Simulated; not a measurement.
CuPt:

```
Pt Cu
1.0
     1.36230    0.78652    4.24445
    -1.36230    0.78652    4.24445
     0.00000   -1.57305    4.24445
Pt Cu
1 1
Direct
  0.50000 0.50000 0.50000
  0.00000 0.00000 0.00000
```

The cell comes from a database or a generator and needn't be the stable form of this composition.

Base run:

* Program: an electronic-structure code
* Functional: PBEsol
* Potentials or basis: all-electron LAPW, non-relativistic
* Cutoff: 287 eV (chosen from the basis error)
* Basis error allowed: 0.001 eV/atom
* k mesh: 11 × 11 × 11
* Occupations: fermi-dirac, width 0.05 eV
* Spin: no spin polarisation

Its results: pressure 17.1 GPa.

Task: The run is repeated on the same cell with these changes: potentials or basis from all-electron LAPW, non-relativistic to all-electron LAPW, scalar-relativistic. What comes out?

Result: Pressure -3.9 GPa.

Caveats: relativity is left out, which matters for the heavier elements (some runs).

Wall time of the runs with 2 atoms in the input: PBEsol single point, 59 s; PBEsol band structure, 63 s. They ran on one thread of Arm Neoverse V2. Each time covers all that its run computed. The hosts were shared, and the program was a development build.
